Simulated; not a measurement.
Defect calculation, host WS2

Method: DFT PBE, scalar-relativistic, plane waves, PAW. (420 eV cutoff, 2×2×2 k-mesh, Gaussian smearing of 0.01 eV, collinear spin in charge +1, -1 alone)

Host crystal, relaxed:

```yaml
crystal:
  lattice:
    - [3.18778, 0.00000, 0.00000]
    - [-1.59389, 2.76069, 0.00000]
    - [0.00000, 0.00000, 14.87129]
  atoms:
    - { symbol: W, position: [0.33333, 0.66667, 0.25000] }
    - { symbol: W, position: [0.66667, 0.33333, 0.75000] }
    - { symbol: S, position: [0.33333, 0.66667, 0.64435] }
    - { symbol: S, position: [0.66667, 0.33333, 0.14435] }
    - { symbol: S, position: [0.33333, 0.66667, 0.85565] }
    - { symbol: S, position: [0.66667, 0.33333, 0.35565] }
```

Supercell of 42 atoms, rows in host cell vectors: 2 -1 0; 1 3 0; 0 0 1. Atoms relax at the host's cell, keeping the symmetry that the supercell leaves at the site. The cell is small, so energies carry finite-size errors of tenths of an eV. The host's Kohn–Sham gap is 1.63 eV. Atoms are taken from and returned to the elements' standard states. Charged cells are corrected for image charges with the computed static dielectric tensor (mean 8.8) and aligned with the host's potential at far atoms (alignment terms reach 0.47 eV; the program doubts the alignment in some charges, where it is up to 0.47 eV). No band-filling term is added, and the Fermi level counts from the host's valence band top.

Spin-orbit coupling is left out, which matters for the bands and energies of heavy elements. Starting moments were lost in some runs.

The defect is a foreign atom on a S site at (0.333, 0.667, 0.644) of the host cell.

| charge | E_f at the valence band top (eV) | over the neutral state (eV) | moment (μB) | largest move (Å) | atoms near the site |
| --- | --- | --- | --- | --- | --- |
| +1 | 0.28 | -0.13 | 0.00 | 0.16 | 3 W at 2.55 Å |
| 0 | 0.41 | 0.00 | 0.00 | 0.17 | 3 W at 2.55 Å |
| -1 | 1.99 | 1.58 | 0.00 | 0.18 | 3 W at 2.56 Å |

Among the charges computed the stable one is +1 at the valence band top, changing to 0 at 0.13 eV, changing to -1 at 1.58 eV. In charge +1, -1 the cell has partly filled bands: a level of the defect may be part filled, the carrier may sit in the host's bands, or levels may cross between the k points, so transitions that involve it are doubtful. Without the alignment that the program doubts, the level (+1/0) would lie at -0.12 eV, outside the gap, so these runs don't decide whether the defect changes charge there. Without the alignment that the program doubts, the level (0/-1) would lie at 2.05 eV, outside the gap, so these runs don't decide whether the defect changes charge there.

Which element is it? Judge by the nearest distance in charge 0 and covalent radii.
A. Ir
B. Se
C. H
D. Na
E. Nb

B. The nearest neighbour is W at 2.55 Å, and the summed covalent radii with W are 1.93 Å for H, 3.03 Å for Ir, 3.28 Å for Na, 3.26 Å for Nb, 2.82 Å for Se, so Se fits best. Bonds can miss such sums by a tenth of an ångström or more.

Timing: 7 of the runs behind this needed 3.5 s to 3.7 min of wall time each (median 25 s), on 1 to 10 threads of various Arm Neoverse and Intel Xeon processors (where recorded). Among them: PBE single point, 21 s on 4 threads; PBE relaxation (3 runs), 79 s to 3.7 min each on 4 threads. Launch command of the longest: `dft run input.yaml --threads 4 --pin off --max-ram 6144MiB --backend cpu --events-out ev --progress --plain --runs-dir out`. This isn't a like-for-like benchmark. Some machines were shared with other jobs. The program was a development build.
